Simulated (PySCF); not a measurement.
# TaRu (Pm-3m) in PySCF: density of states with PBEsol

Aim: the density of states of TaRu with PBEsol.

All numbers are computed with PySCF 2.14.0; they aren't measurements. Logs are shortened: lines on timing, memory, paths and dates and some standing lists are left out, and cuts for length are marked.

### 1 Starting point

Symmetry: Pm-3m, No. 221, cubic system. The conventional cell has a = 3.187 Å, b = 3.187 Å, c = 3.187 Å, α = 90.00°, β = 90.00°, γ = 90.00°. Ta (site symmetry m-3m) is surrounded by 8 Ru at 2.76 Å. Around Ru (site symmetry m-3m) lie 8 Ta at 2.76 Å.

### 2 Density of states, PBEsol

Contents of run.py:

```python
import json
import numpy as np
from pyscf.pbc import gto, scf, dft, df

cell = gto.Cell()
cell.basis = {'Ru': 'DZVP-MOLOPT-SR-GTH-q16', 'Ta': 'DZVP-MOLOPT-SR-GTH-q13'}
cell.pseudo = {'Ru': 'GTH-PBE-q16', 'Ta': 'GTH-PBE-q13'}
cell.fromfile('TaRu.xyz')
cell.ke_cutoff = 88  # hartree
cell.exp_to_discard = 0.02
cell.precision = 1e-08
cell.space_group_symmetry = True
cell.symmorphic = False
cell.max_memory = 5880  # MB
cell.verbose = 4
cell.build()

res = {}
kpts = cell.make_kpts([8, 8, 8], space_group_symmetry=True, time_reversal_symmetry=True)
cell.space_group_symmetry = False  # the mesh holds the operations; no search on the supercells of the integral code
mf = dft.KRKS(cell, kpts, xc='pbesol')
mf = mf.multigrid_numint()
mf = mf.smearing(sigma=0.00183747, method='fermi')  # hartree
mf.conv_tol = 1e-07
mf.max_cycle = 60

mf.kernel()
res.update(converged=bool(mf.converged), e_tot=mf.e_tot, nelec=cell.nelectron, nao=cell.nao, mesh=list(map(int, cell.mesh)), a=cell.lattice_vectors().tolist(), coords=cell.atom_coords().tolist(),
           mo_energy=[np.real(x).tolist() for x in mf.mo_energy], mo_occ=[np.real(x).tolist() for x in mf.mo_occ])
res.update(e_free=mf.e_free, e_zero=mf.e_zero)
res.update(kpts=kpts.kpts_scaled_ibz.tolist(), weights=kpts.weights_ibz.tolist())
res['parts'] = {k: float(np.real(v)) for k, v in mf.scf_summary.items() if np.isscalar(v)}
json.dump(res, open('results.json', 'w'))
if not mf.converged:
    raise SystemExit('SCF not converged')

print('levels (eV)')
for i, kp in enumerate(res['kpts'][:40]):
    print('k %7.4f %7.4f %7.4f  ' % tuple(kp), ' '.join('%.3f' % (x * 27.211386) for x in res['mo_energy'][i][:20]))

mf = mf.to_khf()  # unfold to the whole mesh
kpts = mf.kpts
# Mulliken populations
dm, s = np.asarray(mf.make_rdm1()), np.asarray(mf.get_ovlp())
sites = cell.aoslice_by_atom()[:, 2:]
tot = np.einsum('kij,kji->i', dm, s).real / len(kpts)
res['mulliken'] = [cell.atom_charge(i) - tot[a0:a1].sum() for i, (a0, a1) in enumerate(sites)]
print('Mulliken charges', np.round(res['mulliken'], 5))

# density of states, Gaussians of 0.15 eV
e = np.asarray(mf.mo_energy).real.reshape(1, -1) * 27.211386
ef = mf.get_fermi()
ef = np.max(ef) * 27.211386
x = np.arange(-15, 10.01, 0.1) + round(ef, 1)
dos = np.exp(-((x[:, None, None] - e) / 0.15) ** 2 / 2).sum(-1).T / (0.15 * np.sqrt(2 * np.pi) * len(kpts)) * 2
res.update(dos_e=x.tolist(), dos=dos.tolist())
for a, b in zip(x[::5], dos.T[::5]):
    print('%8.2f' % a, ' '.join('%9.4f' % y for y in b))

# density on a uniform mesh
grids = dft.gen_grid.UniformGrids(cell)
grids.mesh = [17, 17, 17]
grids.build()
ni = dft.numint.KNumInt()
rho = [ni.get_rho(cell, x, grids, kpts) for x in [dm]]
np.save('rho.npy', np.reshape(rho, (-1, *grids.mesh)))
res['done'] = True
json.dump(res, open('results.json', 'w'))
```

Contents of TaRu.xyz:

```xyz
2
Lattice="3.1870000000 0.0000000000 0.0000000000 0.0000000000 3.1870000000 0.0000000000 0.0000000000 0.0000000000 3.1870000000" Properties=species:S:1:pos:R:3 pbc="T T T"
Ta     1.5935000000      1.5935000000      1.5935000000
Ru     0.0000000000      0.0000000000      0.0000000000
```

Potentials or basis: DZVP-MOLOPT-SR/GTH-PBE (potentials made for PBE).

Run with:

```console
$ OMP_NUM_THREADS=4 python -u run.py > log
```

Output:

```text
pyscf/pbc/gto/cell.py:1403: UserWarning: Electron number 29 and spin 0 are not consistent in cell

  warnings.warn('Electron number %d and spin %d are not consistent '
Discarded 0 diffused primitive functions, 0 contracted functions
time reversal: False
k-points in IBZ                         weights
  0:  0.000000,  0.000000,  0.000000    1/512
  1:  0.500000,  0.000000,  0.000000    3/512
  2:  0.500000,  0.500000,  0.000000    3/512
  3:  0.500000,  0.500000,  0.500000    1/512
  4:  0.625000,  0.000000,  0.000000    6/512
  5:  0.625000,  0.500000,  0.000000    12/512
[... 27 lines left out ...]
 33:  0.875000,  0.875000,  0.750000    24/512
 34:  0.875000,  0.875000,  0.875000    8/512

******** <class 'pyscf.pbc.scf.smearing.SmearingKsymAdaptedKRKS'> ********
method = SmearingKsymAdaptedKRKS
initial guess = minao
damping factor = 0
level_shift factor = 0
DIIS = <class 'pyscf.scf.diis.CDIIS'>
diis_start_cycle = 1
diis_space = 8
diis_damp = 0
SCF conv_tol = 1e-07
SCF conv_tol_grad = None
SCF max_cycles = 60
direct_scf = True
direct_scf_tol = 1e-13

******** PBC SCF flags ********
N kpts (BZ) = 512
N kpts (IBZ) = 35
Exchange divergence treatment (exxdiv) = ewald
    madelung (= occupied orbital energy shift) = 0.058888969514510864
    Total energy shift due to Ewald probe charge = -1/2 * Nelec*madelung = -0.85389005796
DF object = <pyscf.pbc.df.fft.FFTDF object>
XC functionals = pbesol
small_rho_cutoff = 0
Uniform grid, mesh = [27 27 27]
Set gradient conv threshold to 0.000316228
nelec by numeric integration = 29.00000000000343
init E= -152.758566590043
    sigma = 0.00183747  Optimized mu = 0.855102634501  entropy = 0.344521735763
nelec by numeric integration = 29.000000001996142
    Total E(T) = -151.198383381901  Free energy = -151.199016430255  E0 = -151.198699906078
cycle= 1 E= -151.198383381901  delta_E= 1.56  |g|= 13.1  |ddm|= 39.3
    sigma = 0.00183747  Optimized mu = 0.705428662344  entropy = 0.292451127264
nelec by numeric integration = 29.000000000569127
    Total E(T) = -146.578637192496  Free energy = -146.579174562669  E0 = -146.578905877583
cycle= 2 E= -146.578637192496  delta_E= 4.62  |g|= 26.8  |ddm|=   90
    sigma = 0.00183747  Optimized mu = 0.772708395585  entropy = 0.130706112416
nelec by numeric integration = 29.00000000127612
    Total E(T) = -152.489703727013  Free energy = -152.489943895573  E0 = -152.489823811293
cycle= 3 E= -152.489703727013  delta_E= -5.91  |g|= 5.63  |ddm|= 85.1
    sigma = 0.00183747  Optimized mu = 0.773583591807  entropy = 0.549675454396
nelec by numeric integration = 29.000000000614993
    Total E(T) = -152.779717933499  Free energy = -152.780727945656  E0 = -152.780222939578
cycle= 4 E= -152.779717933499  delta_E= -0.29  |g|= 1.21  |ddm|= 13.5
    sigma = 0.00183747  Optimized mu = 0.777331796435  entropy = 0.439596152787
nelec by numeric integration = 29.000000001289383
    Total E(T) = -152.778849743676  Free energy = -152.779657488419  E0 = -152.779253616047
cycle= 5 E= -152.778849743676  delta_E= 0.000868  |g|= 1.27  |ddm|= 7.22
    sigma = 0.00183747  Optimized mu = 0.776369910935  entropy = 0.515011364603
nelec by numeric integration = 29.00000000113713
    Total E(T) = -152.790383661021  Free energy = -152.791329978953  E0 = -152.790856819987
cycle= 6 E= -152.790383661021  delta_E= -0.0115  |g|= 0.53  |ddm|= 2.27
    sigma = 0.00183747  Optimized mu = 0.777506322468  entropy = 0.536991726838
nelec by numeric integration = 29.0000000010442
    Total E(T) = -152.792847790574  Free energy = -152.793834496762  E0 = -152.793341143668
cycle= 7 E= -152.792847790574  delta_E= -0.00246  |g|= 0.12  |ddm|= 1.53
    sigma = 0.00183747  Optimized mu = 0.777504767515  entropy = 0.540053130352
nelec by numeric integration = 29.000000001018247
    Total E(T) = -152.792968129105  Free energy = -152.79396046053  E0 = -152.793464294818
cycle= 8 E= -152.792968129105  delta_E= -0.00012  |g|= 0.0176  |ddm|= 0.35
    sigma = 0.00183747  Optimized mu = 0.777556395573  entropy = 0.54045712266
nelec by numeric integration = 29.000000001014083
    Total E(T) = -152.792970342543  Free energy = -152.793963416292  E0 = -152.793466879417
cycle= 9 E= -152.792970342543  delta_E= -2.21e-06  |g|= 0.000376  |ddm|= 0.0623
    sigma = 0.00183747  Optimized mu = 0.777557193325  entropy = 0.540463344828
nelec by numeric integration = 29.000000001014026
    Total E(T) = -152.792970332416  Free energy = -152.793963417599  E0 = -152.793466875008
cycle= 10 E= -152.792970332416  delta_E= 1.01e-08  |g|= 2.4e-05  |ddm|= 0.0011
    sigma = 0.00183747  Optimized mu = 0.777557791168  entropy = 0.540468275398
nelec by numeric integration = 29.000000001013937
    Total E(T) = -152.792970323  Free energy = -152.793963417242  E0 = -152.793466870121
Extra cycle  E= -152.792970323  delta_E= 9.42e-09  |g|= 0.000196  |ddm|= 0.000774
converged SCF energy = -152.792970323
levels (eV)
k  0.0000  0.0000  0.0000   -54.969 -47.262 -22.098 -22.098 -22.098 -13.885 -13.885 -13.885 12.274 15.290 15.290 18.816 18.816 18.816 22.181 22.181 25.217 25.217 25.217 30.013
k  0.5000  0.0000  0.0000   -54.962 -47.252 -22.189 -22.080 -22.080 -14.208 -13.884 -13.884 15.869 16.449 17.290 18.789 18.789 18.801 19.759 21.133 21.133 21.912 23.446 25.515
k  0.5000  0.5000  0.0000   -54.957 -47.239 -22.202 -22.202 -22.070 -14.128 -14.128 -13.854 14.940 15.232 17.124 17.124 20.808 21.246 21.731 21.731 22.792 25.239 25.489 25.489
k  0.5000  0.5000  0.5000   -54.950 -47.227 -22.173 -22.173 -22.173 -14.149 -14.149 -14.149 17.408 17.408 17.408 18.182 18.182 18.182 20.877 20.877 25.401 25.401 28.565 29.001
k  0.6250  0.0000  0.0000   -54.963 -47.254 -22.175 -22.083 -22.083 -14.161 -13.884 -13.884 14.883 16.629 16.707 18.753 18.753 19.565 19.578 21.565 21.565 22.270 23.739 25.525
k  0.6250  0.5000  0.0000   -54.957 -47.241 -22.200 -22.184 -22.072 -14.140 -14.093 -13.858 15.098 15.421 17.314 17.340 19.624 20.619 21.114 22.346 22.510 24.962 25.243 25.533
[... 27 lines left out ...]
k  0.8750  0.8750  0.7500   -54.964 -47.254 -22.143 -22.104 -22.102 -14.039 -13.924 -13.923 14.090 16.304 16.506 18.220 18.276 19.127 21.384 21.856 22.385 22.762 24.333 28.359
k  0.8750  0.8750  0.8750   -54.966 -47.258 -22.111 -22.111 -22.102 -13.944 -13.922 -13.922 13.252 15.906 15.906 18.457 18.457 19.338 21.974 21.974 22.241 24.233 24.233 30.647
Mulliken charges [ 0.30055 -0.30055]
    6.20    0.0000
    6.70    0.0000
    7.20    0.0000
    7.70    0.0000
    8.20    0.0000
    8.70    0.0000
[... 43 lines left out ...]
   30.70    1.3126
   31.20    0.7035
```

Run time: 4.1 min. Hardware: 4 threads of AMD EPYC (Zen 3), shared host; peak memory 2.1 GiB.

Results:

* Free energy: -4157.7356 eV
* Band gap on the k mesh: none (metal or under the smearing width)
* Mulliken charges: Ta +0.30; Ru -0.30 e

States per cell in windows of 0.5 eV (zero at the Fermi level; states under -8 eV left out):
| from (eV) | total |
| --- | --- |
| -8.0 | 0.06 |
| -7.5 | 0.15 |
| -7.0 | 0.10 |
| -6.5 | 0.37 |
| -6.0 | 0.81 |
| -5.5 | 1.00 |
| -5.0 | 1.27 |
| -4.5 | 0.92 |
| -4.0 | 1.89 |
| -3.5 | 1.34 |
| -3.0 | 1.84 |
| -2.5 | 1.22 |
| -2.0 | 0.68 |
| -1.5 | 0.23 |
| -1.0 | 0.25 |
| -0.5 | 0.81 |
| 0.0 | 1.69 |
| 0.5 | 1.54 |
| 1.0 | 1.50 |
| 1.5 | 0.62 |
| 2.0 | 0.45 |
| 2.5 | 0.53 |
| 3.0 | 1.01 |
| 3.5 | 0.88 |
| 4.0 | 0.45 |
| 4.5 | 0.40 |
| 5.0 | 0.46 |
| 5.5 | 0.11 |
| 6.0 | 0.45 |
| 6.5 | 0.22 |
| 7.0 | 0.15 |
| 7.5 | 0.21 |

Caveat: Mulliken charges move with the basis; the basis of atomic orbitals isn't converged, which shifts pressures, moduli and gaps. Spin-orbit coupling is left out, which matters for the levels of Ta.
